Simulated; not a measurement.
## YAu: the change of pressure with volume per atom

Periodic Kohn-Sham DFT of a crystal at fixed atoms; pressure and stress are positive in compression; the energy is the free energy less that of spherical unpolarised free atoms; site moments are those in the method's own spheres, positive along +z. The results are calculated, by an electronic-structure code.

Cell of the first row (space group Pm-3m, No. 221):
```
cell vectors (Å)
   3.5382     0.0000     0.0000
   0.0000     3.5382     0.0000
   0.0000     0.0000     3.5382
atoms (fractions of the cell vectors)
Y   0.50000  0.50000  0.50000
Au  0.00000  0.00000  0.00000
```

Settings of every row: method frozen-core PAW; functional PBE; relativity scalar; k mesh 10x10x10; filling fermi-dirac; smearing width 0.03 eV; wave cutoff 420 eV; paw set soft_2.

Atom start moment: 0 on all atoms.

Limits: no spin-orbit coupling on heavy atoms; the cell comes from a prototype or a list of computed structures and needn't be the stable phase.

```
row  volume per atom (Å³)  pressure (GPa)
  1                22.147           5.712
  2                22.608           3.519
  3                23.069           1.551
  4                23.531               ?
  5                23.992          -1.802
```

Question: what pressure should row 4 give?

Worked fit of pressure. Take u = (V_r/V)^(2/3) − 1 with V_r = 22.838 Å³ an atom, which is twice the finite (Eulerian) strain; such expansions in the strain, on which the Birch-Murnaghan equation of state is built, carry the rest volume and the bulk modulus. The shown rows have u = 0.02069, 0.00677, -0.00669, -0.03233. Least squares give pressure = 2.5111 + 146.377 × u + 401.28 × u² GPa; a straight line predicts inner rows, each left out in turn, worse (root mean square 0.18 against 0.003 GPa). The rows lie off it by 0.001, -0.001, 0.001, 0.000. The pressure vanishes at u = -0.0180, or V = 23.47 Å³ an atom, and there the bulk modulus at fixed shape and fractions is B = −V dP/dV = (2/3)(1 + u) dP/du = 86.3 GPa. The withheld row has u = -0.01973, so the fit gives 2.5111 + 146.377 × (-0.01973) + 401.28 × (-0.01973)² = -0.221 GPa.

The calculation gave -0.216 GPa. The fit lies 0.005 GPa (2.3 % of the value, 0.067 % of the column's range) below it; its largest miss of a shown row is 0.001 GPa.

Time and hardware: 5 timed runs behind this (inputs of 2 atoms) needed 2.8 to 9.2 s of wall time each (median 3.3 s), on one thread (processor not recorded). Launch command: `dft run input.yaml --threads 1 --pin off --max-ram 2048MiB --backend cpu --events-out ev --progress --plain --runs-dir out`. The program was a development build.
